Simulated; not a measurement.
# Hg on a Zn site in ZnO, calculated

All numbers are calculated (PBE, no spin polarisation, no spin-orbit coupling; PAW set soft_2, 420 eV, k-mesh 2×2×2 shifted by half a step), not measured.

The relaxed host crystal (Kohn–Sham gap 0.74 eV):

```
Zn O
1.0
     3.27939    0.00000    0.00000
    -1.63969    2.84003    0.00000
     0.00000    0.00000    5.29318
Zn O
2 2
Cartesian
  1.6397 0.9467 2.6498
  0.0000 1.8934 0.0032
  1.6397 0.9467 4.6564
  0.0000 1.8934 2.0099
```

Supercell of 36 atoms, rows of the matrix [[-1,-2,-1],[-1,1,-1],[2,1,-1]] times the cell vectors; Hg on a Zn site at (0.667, 0.333, 0.501) in fractions of the cell above. Atoms are relaxed at the host's cell.

Distances from the Hg atom (Å), by shell of the perfect crystal:

| shell | perfect crystal | relaxed, charge 0 |
| --- | --- | --- |
| 4 O | 2.00 | 2.24 |
| 12 Zn | 3.27 (3.25 to 3.28) | 3.31 (3.29 to 3.35) |
| 1 O | 3.29 | 3.33 |

```csv
charge,gap of the cell on the mesh (eV),carriers
0,1.70,none in the bands
```

On this mesh the host's own supercell has a gap of 1.98 eV.

Formation energy of the neutral defect: 2.92 eV, taking atoms from and to the elements' standard states (no corrections for gases), so it belongs to those chemical potentials alone.

Caveats: semilocal functionals make gaps too small, which shifts levels too; small supercell, so energies and levels can be off by tenths of an eV; the atoms kept the symmetry of the start, so a distorted state could lie lower.

Run times: 4 of the runs behind this (inputs of 4 to 36 atoms) took 1.8 to 35 s of wall time each, on 8 threads of Arm Neoverse V1. Of these: PBE single point (36 atoms), 5 s; PBE cell relaxation (4 atoms), 7 s; PBE relaxation (36 atoms), 35 s. The times give a sense of scale, and aren't a controlled comparison. The machines were shared with other jobs. The program was a development build.
